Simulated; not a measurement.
YC2:

```
CELL_PARAMETERS angstrom
-1.83855 1.83855 3.09410
1.83855 -1.83855 3.09410
1.83855 1.83855 -3.09410
ATOMIC_POSITIONS crystal
Y 0.00000 0.00000 0.00000
C 0.60490 0.60490 0.00000
C 0.39510 0.39510 0.00000
```

- Program: an electronic-structure code
- Task: relaxation of cell and atoms
- Functional: PBEsol
- Dispersion: D3(BJ)
- Potentials or basis: built-in PAW
- Cutoff: 420 eV (not typed: the program's choice for these potentials)
- k mesh: 10 × 10 × 10
- Occupations: fermi-dirac, width 0.05 eV
- Spin: no spin polarisation

At the start: volume 13.95 Å³/atom.

**Question.** Where does the relaxation end?

**Answer.** It ends after 7 steps and the volume is 13.14 Å³/atom (-5.8 %); space group I4/mmm (No. 139, to 0.05 Å).

Step by step:
```
step  energy change (eV)  largest force (eV/Å)  volume (Å³)
   1              0.0000                0.1505        41.84
   2             -0.0541                0.0013        39.71
   3             -0.0553                0.0058        39.42
   4             -0.0553                0.0018        39.45
   5             -0.0525                0.0001        39.45
   6             -0.0525                0.0004        39.42
   7             -0.0525                0.0004        39.42
```

Final structure:
```
Y C
1.0
    -1.79386    1.79386    3.06219
     1.79386   -1.79386    3.06219
     1.79386    1.79386   -3.06219
Y C
1 2
Cartesian
  0.0000 0.0000 0.0000
  0.0000 0.0000 3.7114
  0.0000 0.0000 2.4130
```

Caveat: the plane-wave basis is chosen anew once the cell has moved, so the energies of steps on either side of that aren't comparable; pairwise dispersion overbinds metals, which lowers pressure and volume; the PAW data sets come from PBE, with cores solved anew for the run's functional, which leaves a small shift of forces and pressure.

Time and hardware: the PBEsol+D3(BJ) cell relaxation behind this (3 atoms in its input) took 7.3 s of wall time on 2 threads of Intel Xeon 6975P-C (Granite Rapids), with a peak memory of 0.45 GiB. The command was `dft run input.yaml --threads 2 --pin off --max-ram 5632MiB --backend cpu --events-out ev --progress --plain --runs-dir out`. The host was shared with other jobs. The program was a development build.
